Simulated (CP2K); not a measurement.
# Co: single point with PBE

Co:

```
CELL_PARAMETERS angstrom
2.47200 0.00000 0.00000
-1.23600 2.14081 0.00000
0.00000 0.00000 4.02114
ATOMIC_POSITIONS crystal
Co 0.66667 0.33333 0.75000
Co 0.33333 0.66667 0.25000
```

```yaml
Program: CP2K 2026.2
Task: single point
Functional: PBE
Potentials_or_basis: POTENTIAL_UZH Co GTH-PBE-q17; TZVP-MOLOPT-PBE-GTH basis
Density_cutoff: 11565 eV
k_mesh: 12 × 12 × 7
Occupations: fermi-dirac, width 0.05 eV
Spin: collinear spin, ferromagnetic start
Starting_moments: "[2.0, 2.0] μB"
```

The pressure is 6.5 GPa and the net moment is 3.32 μB per cell. The absolute moment is 3.64 μB per cell and the site moments are Co +1.66 μB.

Stress tensor (GPa, compression positive):
```
7.38 0.00 0.00
0.00 7.38 0.00
0.00 0.00 4.85
```

Wall time 4.5 min on 1 thread of Arm Neoverse V1, with other jobs on the host, peak memory 0.57 GiB.

Caveat: the basis of atomic orbitals isn't converged, which shifts pressures, moduli and gaps.
